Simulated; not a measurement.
# ZrO2 (P2_1/c): band structure with RPBE

Aim: the band structure of ZrO2 with RPBE.

All numbers are computed with an electronic-structure code; they aren't measurements. Logs are shortened: lines on timing, memory, paths and dates and some standing lists are left out, and cuts for length are marked.

**The experiment to reproduce.**

From “The Role of Oxygen Vacancies in Phase Transition and the Optical Absorption Properties within Nanocrystalline ZrO2”, 2024, pmc:11173411, for a bulk crystal of ZrO2: band gap 5.83 eV (direct).

How close the calculation comes is told below.

### 1 The structure

Symmetry: P2_1/c, No. 14, monoclinic system. Conventional cell: a = 5.149 Å, b = 5.202 Å, c = 5.323 Å, α = 90.00°, β = 99.16°, γ = 90.00°. Zr (site symmetry 1) has 7 O at 2.05 to 2.27 Å as nearest neighbours. Around O (site symmetry 1) lie 3 Zr at 2.05 to 2.16 Å. Around O (site symmetry 1) lie 4 Zr at 2.15 to 2.27 Å.

### 2 Band structure, RPBE

Input file input.yaml:

```yaml
crystal:
  lattice:
    - [5.1487, 0.0, 0.0]
    - [0.0, 5.2023, 0.0]
    - [-0.8477618041, 0.0, 5.2551587544]
  atoms:
    - { symbol: Zr, position: [0.2762, 0.4603, 0.709] }
    - { symbol: Zr, position: [0.7238, 0.9603, 0.791] }
    - { symbol: Zr, position: [0.7238, 0.5397, 0.291] }
    - { symbol: Zr, position: [0.2762, 0.0397, 0.209] }
    - { symbol: O, position: [0.0694, 0.1685, 0.8463] }
    - { symbol: O, position: [0.9306, 0.6685, 0.6537] }
    - { symbol: O, position: [0.9306, 0.8315, 0.1537] }
    - { symbol: O, position: [0.0694, 0.3315, 0.3463] }
    - { symbol: O, position: [0.449, 0.7441, 0.9792] }
    - { symbol: O, position: [0.551, 0.2441, 0.5208] }
    - { symbol: O, position: [0.551, 0.2559, 0.0208] }
    - { symbol: O, position: [0.449, 0.7559, 0.4792] }
hamiltonian:
  xc: rpbe
  pseudopotentials: { kind: paw }
kpoints:
  mp_grid: { grid: [5, 5, 5] }
  band_path:
    path:
      - [[0.0, 0.0, 0.0], [0.0, 0.0, 0.5], [-0.433986103, 0.0, 0.5714582014], [-0.5, 0.0, 0.5], [-0.5, 0.5, 0.5], [-0.566013897, 0.5, 0.4285417986], [-0.5, 0.5, 0.0], [-0.5, 0.0, 0.0], [-0.566013897, 0.0, 0.4285417986]]
      - [[-0.433986103, 0.5, 0.5714582014], [0.0, 0.5, 0.5], [0.0, 0.5, 0.0]]
      - [[0.0, 0.0, 0.5], [0.0, 0.5, 0.5]]
    npoints: 10
scf:
  occupations: { method: fermi_dirac, width: 0.05 }
  n_extra_bands: 30
output:
  forces: true
  stress: true
  eigenvalues: true
  fatbands: false
```

Potentials or basis: built-in PAW.

Command:

```console
$ dft run input.yaml --threads 4 --pin off --max-ram 11264MiB --backend cpu --events-out ev --progress --plain --runs-dir out
```

What it wrote:

```text
Warning: RAYON_NUM_THREADS=4 ignored (pool sized by the plan → 4); use --threads N
scf.n_extra_bands = 30 over 48 filled bands (N_el = 96.0): the run solves 78 bands
Engine: dft, x86_64-unknown-linux-gnu
Pseudopotentials: kind: paw
Pseudopotential: Zr, paw, valence charge 12, recommended cutoff 420 eV (normal), Zr.paw
Pseudopotential: O, paw, valence charge 6, recommended cutoff 420 eV (normal), O.paw
Functional definition: RPBE
  parameter kappa = 0.804
  parameter beta = 0.06672455060314922
  exchange = rpbe_x(kappa = kappa, mu = beta*pi^2/3)
  correlation = pbe_c(beta = beta)
Crystal: 12 atoms, lattice volume = 140.760 Å³
Basis set: ecut = 420 eV, 2755 PW (Γ), exchange–correlation on 72×72×72 points (8 copies of the dense FFT grid, shifted against one another)
Bands: 78, of which v1, the nominal top of the filled ones, is band 48 counted from 1 (47 counted from 0)
Symmetry: 4 space group operations
Space group: P21/c (ITA 14), of the structure as read, at distance tolerance 5.2e-5 Å
k-points: 39 of 125
Non-local potential: Zr, projectors of the file, l = 0: 3, l = 1: 2, l = 2: 2, l = 3: 2
Non-local potential: O, projectors of the file, l = 0: 2, l = 1: 2, l = 2: 1
PAW form: soft (Blöchl's): semilocal exchange-correlation on the pseudo side does not see the compensation charge
PAW frozen core: Zr, regenerated for the run's functional, and the local potential with it (the file was generated under x = pbe(κ = 0.804, μ = 0.2195149727645171), c = pbe(β = 0.06672455060314922))
PAW frozen core: O, regenerated for the run's functional, and the local potential with it (the file was generated under x = pbe(κ = 0.804, μ = 0.2195149727645171), c = pbe(β = 0.06672455060314922))
PAW one-centre angular grid: Zr, 590 points (default); XC on 64 Gauss nodes
PAW one-centre angular grid: O, 110 points (default); XC on 64 Gauss nodes
Initial density: superposition of atomic densities (neutral atoms: chi_scale 0, normalization atom), corrected by the library's trained network
Initial wavefunctions: pseudopotential atomic-orbital guess
Functional: x = rpbe, c = pbe(β = 0.06672455060314922)
SCF iter   1: F=—  HF=-21336.804818 eV  |F-HF|=—  |Δ(HF+E_count)|=         —  Δρ=4.47e-3  dr2=1.41e-2  ethr=1.77e-3  ⟨swp⟩=5.0  Hψ=12170  notcnv=0  defer=461
preconditioner: auto → Resta (q_TF=auto, 2.560 Å⁻¹)  ε∞=3.1  [insulator: Δε(μ)=3.785 eV  Ē_g=20.105 eV  σ=0.050 eV  W_gap=1.00  n_scr=34 (ndim 8)  ℏωp=29.4 eV  f_vac=0.028  D(μ)=0.00/eV (n_scr^D=0)  ε∞_Penn≈3.1]
SCF iter   2: F=—  HF=-21336.806290 eV  |F-HF|=—  |Δ(HF+E_count)|=   1.47e-3  Δρ=2.47e-3  dr2=2.98e-3  ethr=1.47e-5  ⟨swp⟩=2.7  Hψ=5283  notcnv=0  defer=606
SCF iter   3: F=—  HF=-21336.807744 eV  |F-HF|=—  |Δ(HF+E_count)|=   1.45e-3  Δρ=1.08e-3  dr2=1.07e-3  ethr=3.10e-6  ⟨swp⟩=2.0  Hψ=3027  notcnv=0  defer=606
SCF iter   4: F=—  HF=-21336.808111 eV  |F-HF|=—  |Δ(HF+E_count)|=   3.68e-4  Δρ=1.64e-4  dr2=3.67e-5  ethr=1.12e-6  ⟨swp⟩=2.0  Hψ=3198  notcnv=0  defer=606
SCF iter   5: F=—  HF=-21336.808122 eV  |F-HF|=—  |Δ(HF+E_count)|=   1.11e-5  Δρ=1.23e-4  dr2=1.72e-5  ethr=3.83e-8  ⟨swp⟩=2.0  Hψ=3354  notcnv=0  defer=606
SCF iter   6: F=—  HF=-21336.808129 eV  |F-HF|=—  |Δ(HF+E_count)|=   6.50e-6  Δρ=2.64e-5  dr2=8.79e-7  ethr=1.79e-8  ⟨swp⟩=2.0  Hψ=3354  notcnv=0  defer=606
SCF iter   7: F=-21336.808131 eV  HF=-21336.808131 eV  |F-HF|=2.04e-7  |Δ(HF+E_count)|=   1.95e-6  Δρ=7.04e-6  dr2=5.45e-8  ethr=1.04e-10  ⟨swp⟩=9.4  Hψ=16297  notcnv=0
SCF 1 converged in 7 iterations: F = -21336.808131 eV  dr2 = 5.45e-8
NSCF: frozen V_eff on 113 k-points
SCF converged after 7 iterations
Free energy (F): -21336.808131 eV
Harris-Foulkes:  -21336.808131 eV  (|F-HF|=2.04e-7)
Internal energy: -21336.808131 eV  (E = F + TS)
E sigma→0 (E₀):  -21336.808131 eV
Fermi energy:    12.539727 eV
--- Per-component energies (eV) ---
  E_band       = -351.844677
  E_kinetic    = 2756.494440
  E_local      = -5077.937699  (includes V_loc(G=0)·N_el)
  E_nonlocal   = 675.303989
  E_hartree    = 1710.178926
  E_xc         = -1252.393034
  E_vxc        = -1533.159057  (∫ρ·V_xc dr)
  E_paw        = -13112.806496  (= ΣΔE_a)
  E_vpaw       = -592.920770  (= ΣTr[D̂ρ^β])
  E_aug_tail   = 0.019755  (compensation charges beyond the density's cutoff)
  E_ewald      = -7035.190292
  E_core_change = -0.477720  (= ΣΔE_core)
  E_smearing   = -0.000000  (= −TS)
  E_closure    = 0.000000  (closes the sum)
  Σ components = -21336.808131   (vs F -21336.808131, Δ=0.00e0)
--- Forces (eV/Å), atoms counted from 1 ---
  atom   1  Zr     0.00159923    -0.11124810     0.10351686
  atom   2  Zr    -0.00159923    -0.11124810    -0.10351686
  atom   3  Zr    -0.00159923     0.11124810    -0.10351686
  atom   4  Zr     0.00159923     0.11124810     0.10351686
  atom   5  O     -0.05607447     0.01748081    -0.10770761
  atom   6  O      0.05607447     0.01748081     0.10770761
  atom   7  O      0.05607447    -0.01748081     0.10770761
  atom   8  O     -0.05607447    -0.01748081    -0.10770761
  atom   9  O     -0.06336696    -0.11753910    -0.03651112
  atom  10  O      0.06336696    -0.11753910     0.03651112
  atom  11  O      0.06336696     0.11753910     0.03651112
  atom  12  O     -0.06336696     0.11753910    -0.03651112
  max |Σ_I F_I| component: 1.39e-17 eV/Å
--- Stress (GPa, compression-positive) ---
        9.075656       0.000000      -0.165143
        0.000000       9.634022       0.000000
       -0.165144       0.000000       8.962580
  P = ⅓ Tr σ = 9.2241 GPa (92.241 kbar)
--- Band table (eV; the first three rows and the last of 39) ---
  k-point 0: bands = ["-36.9213", "-36.8599", "-36.8517", "-36.8516", "-15.5633", "-15.5044", "-15.4963", "-15.1577", "-15.0733", "-15.0143", "-14.9578", "-14.9266", "-14.8870", "-14.8570", "-14.8135", "-14.7370", "-7.0301", "-6.0745", "-5.9132", "-5.8214", "-5.2544", "-5.1783", "-4.9655", "-4.8618", "5.6860", "5.6976", "6.1105", "6.2658", "6.2845", "6.6263", "7.4502", "7.6011", "7.8917", "8.0836", "8.1309", "8.1989", "8.7903", "8.8318", "8.8797", "8.9310", "9.0333", "9.4717", "9.5683", "9.8592", "10.0727", "10.1702", "10.4525", "10.6625", "14.7683", "15.0778", "15.3720", "15.6323", "15.7079", "16.1094", "16.1958", "16.4906", "16.5544", "17.0578", "17.1984", "17.2270", "17.5785", "17.6295", "17.9794", "18.7493", "18.7783", "19.0666", "19.7881", "19.9902", "20.4159", "22.9255", "23.1771", "23.2759", "24.1165", "24.3242", "25.2532", "25.3598", "25.6340", "25.8586"]
  k-point 1: bands = ["-36.9154", "-36.8651", "-36.8523", "-36.8518", "-15.5265", "-15.4689", "-15.4387", "-15.1983", "-15.1302", "-14.9831", "-14.9558", "-14.9477", "-14.8926", "-14.8553", "-14.8225", "-14.7964", "-6.8745", "-6.0284", "-5.8965", "-5.7986", "-5.3071", "-5.2413", "-5.0513", "-4.9051", "5.7801", "5.8838", "6.1975", "6.3639", "6.5308", "6.7600", "7.3212", "7.5665", "7.7229", "7.9751", "8.1178", "8.3227", "8.4659", "8.7088", "8.7723", "9.0520", "9.1396", "9.2855", "9.4876", "9.8498", "9.9949", "10.1246", "10.3324", "10.5112", "14.8136", "15.0825", "15.1840", "15.5903", "15.9400", "16.1207", "16.3839", "16.4650", "16.6931", "16.8135", "17.2186", "17.5944", "17.6741", "17.9161", "18.0052", "18.7070", "18.7437", "19.1507", "19.5817", "20.0365", "20.3169", "21.9952", "23.3400", "23.6027", "24.3543", "24.4132", "25.0521", "25.6424", "25.8845", "25.9983"]
  k-point 2: bands = ["-36.8997", "-36.8804", "-36.8524", "-36.8521", "-15.4228", "-15.3827", "-15.3205", "-15.2684", "-15.2388", "-15.0668", "-14.9384", "-14.9274", "-14.9166", "-14.8873", "-14.8490", "-14.8421", "-6.4758", "-6.0185", "-5.9213", "-5.8580", "-5.3311", "-5.2299", "-5.2242", "-5.0496", "6.0426", "6.2650", "6.3907", "6.5826", "7.0251", "7.0483", "7.2028", "7.2473", "7.3461", "7.9314", "7.9687", "8.0913", "8.2203", "8.5611", "8.6231", "9.0508", "9.0898", "9.3043", "9.3675", "9.7803", "9.9551", "10.0124", "10.1536", "10.2707", "14.9138", "15.0432", "15.1747", "15.3413", "16.1454", "16.1534", "16.5914", "16.6517", "16.7011", "16.7407", "17.3353", "17.5340", "18.1824", "18.2857", "18.3560", "18.6424", "18.6785", "19.1010", "19.5725", "20.0588", "20.1874", "20.7123", "23.6030", "24.0168", "24.2840", "24.7762", "24.9144", "25.4539", "26.0731", "26.3544"]
  k-point 38: bands = ["-36.8895", "-36.8794", "-36.8594", "-36.8560", "-15.4993", "-15.4648", "-15.3946", "-15.3286", "-15.1292", "-15.0289", "-14.9557", "-14.9184", "-14.8703", "-14.8517", "-14.8180", "-14.7952", "-6.3969", "-6.1702", "-5.9277", "-5.8779", "-5.3300", "-5.2938", "-5.0509", "-5.0302", "6.2127", "6.3571", "6.5753", "6.6007", "6.7345", "6.9664", "7.1220", "7.1665", "7.5695", "7.9110", "8.0550", "8.3621", "8.4120", "8.4773", "8.8254", "9.0624", "9.1353", "9.3898", "9.4675", "9.4906", "9.7415", "9.8063", "9.9172", "10.0355", "14.8784", "15.0057", "15.2627", "15.4892", "15.9472", "16.0122", "16.1205", "16.2531", "16.4926", "16.6898", "17.2585", "17.5276", "17.8233", "17.9002", "18.5728", "19.0217", "19.2514", "19.4512", "19.8333", "20.0121", "20.9918", "21.6722", "22.0499", "22.4649", "23.7747", "24.0226", "24.6782", "25.0691", "26.7595", "26.9540"]
```

It took 20 s on 4 threads of Intel Xeon at 2.70GHz, shared host; peak memory 0.92 GiB.

Results:

```yaml
Free_energy: -21336.8081 eV
Pressure: 9.2 GPa
Largest_force: 0.152 eV/Å
Band_gap_on_the_k_mesh: 3.75 eV, indirect (least direct gap 3.80 eV)
Band_gap_along_the_path: 3.73 eV, indirect (least direct gap 3.78 eV)
```

Forces in eV/Å, atoms in the order of the input:
```
Zr   0.002 -0.111  0.104
Zr  -0.002 -0.111 -0.104
Zr  -0.002  0.111 -0.104
Zr   0.002  0.111  0.104
O   -0.056  0.017 -0.108
O    0.056  0.017  0.108
O    0.056 -0.017  0.108
O   -0.056 -0.017 -0.108
O   -0.063 -0.118 -0.037
O    0.063 -0.118  0.037
O    0.063  0.118  0.037
O   -0.063  0.118 -0.037
```

Levels at the corners of the path, in eV from the valence-band top:
| point | band 44 | band 45 | band 46 | band 47 | band 48 | band 49 | band 50 | band 51 | band 52 | band 53 |
| --- | --- | --- | --- | --- | --- | --- | --- | --- | --- | --- |
| Γ | -0.80 | -0.59 | -0.49 | -0.21 | 0.00 | 4.11 | 4.42 | 4.71 | 4.97 | 5.05 |
| Y | -1.02 | -0.75 | -0.75 | -0.45 | -0.45 | 4.32 | 4.32 | 4.58 | 4.58 | 5.50 |
| H | -1.07 | -0.98 | -0.71 | -0.61 | -0.33 | 3.85 | 4.01 | 4.88 | 4.94 | 5.07 |
| C | -1.22 | -0.91 | -0.91 | -0.47 | -0.47 | 3.92 | 3.92 | 4.94 | 4.94 | 5.16 |
| E | -1.19 | -0.99 | -0.99 | -0.68 | -0.68 | 4.17 | 4.17 | 4.68 | 4.68 | 5.09 |
| M1 | -1.23 | -0.98 | -0.98 | -0.67 | -0.67 | 4.18 | 4.18 | 4.70 | 4.70 | 5.07 |
| A | -1.34 | -0.92 | -0.92 | -0.56 | -0.56 | 4.35 | 4.35 | 4.67 | 4.67 | 5.42 |
| X | -0.87 | -0.71 | -0.54 | -0.41 | -0.07 | 3.73 | 4.59 | 4.63 | 4.81 | 5.21 |
| H1 | -1.07 | -0.98 | -0.71 | -0.61 | -0.33 | 3.85 | 4.01 | 4.88 | 4.94 | 5.07 |
| M | -1.23 | -0.98 | -0.98 | -0.67 | -0.67 | 4.18 | 4.18 | 4.70 | 4.70 | 5.07 |
| D | -0.88 | -0.87 | -0.87 | -0.64 | -0.64 | 4.41 | 4.41 | 4.58 | 4.58 | 5.23 |
| Z | -1.02 | -0.81 | -0.81 | -0.42 | -0.42 | 4.57 | 4.57 | 4.93 | 4.93 | 5.30 |
| Y | -1.02 | -0.75 | -0.75 | -0.45 | -0.45 | 4.32 | 4.32 | 4.58 | 4.58 | 5.50 |
| D | -0.88 | -0.87 | -0.87 | -0.64 | -0.64 | 4.41 | 4.41 | 4.58 | 4.58 | 5.23 |

Caveat: the pressure holds a Pulay correction of +0.6 GPa for the finite cutoff; the PAW data sets come from PBE, with cores solved anew for the run's functional, which leaves a small shift of forces and pressure.

### 3 Against experiment

Step 2. Measured gap of ZrO2: 5.83 eV (direct; quoted in “The Role of Oxygen Vacancies in Phase Transition and the Optical Absorption Properties within Nanocrystalline ZrO2”, 2024, pmc:11173411). This calculation gives 3.73 eV (-2.10 eV). Spin-orbit coupling on Zr is left out. The value is that of RPBE, without temperature or zero-point motion. Semilocal functionals fall short of measured gaps as a rule.
